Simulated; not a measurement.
Crystal: SnSb (Stistaite).

```xyz
2
Lattice="2.1534 1.2433 3.5737 -2.1534 1.2433 3.5737 0.0000 -2.4865 3.5737" Properties=species:S:1:pos:R:3 pbc="T T T"
Sb    0.0000    0.0000    5.3606
Sn    0.0000    0.0000    0.0000
```

- Program: an electronic-structure code
- Task: relaxation of cell and atoms
- Functional: PBEsol
- Potentials or basis: built-in PAW
- Cutoff: 420 eV (not typed: the program's choice for these potentials)
- k mesh: 8 × 8 × 8
- Occupations: fermi-dirac, width 0.05 eV
- Spin: no spin polarisation

At the start: volume 28.70 Å³/atom.

Task: How do energy, volume and symmetry change on relaxing?

Result: It ends after 4 steps and the volume is 28.19 Å³/atom (-1.8 %); space group Fm-3m (No. 225, to 0.05 Å).

Step by step:
```tsv
step	energy change (eV)	largest force (eV/Å)	volume (Å³)
1	0.0000	0.0000	57.41
2	-0.0042	0.0000	55.75
3	-0.0053	0.0000	56.38
4	-0.0051	0.0000	56.38
```

Final structure:
```
Sb Sn
1.0
     2.15187    1.24238    3.51487
    -2.15187    1.24238    3.51487
     0.00000   -2.48476    3.51487
Sb Sn
1 1
Direct
  0.50000 0.50000 0.50000
  0.00000 0.00000 0.00000
```

Caveat: the plane-wave basis is chosen anew once the cell has moved, so the energies of steps on either side of that aren't comparable; the PAW data sets come from PBE, with cores solved anew for the run's functional, which leaves a small shift of forces and pressure.

Run time: the PBEsol cell relaxation behind this (2 atoms in its input) took 3.6 s (wall time) on 2 threads of Intel Xeon 6975P-C (Granite Rapids), with a peak memory of 0.46 GiB. Launch command: `dft run input.yaml --threads 2 --pin off --max-ram 5632MiB --backend cpu --events-out ev --progress --plain --runs-dir out`. The host was shared, so the time is rough. The program was a development build.
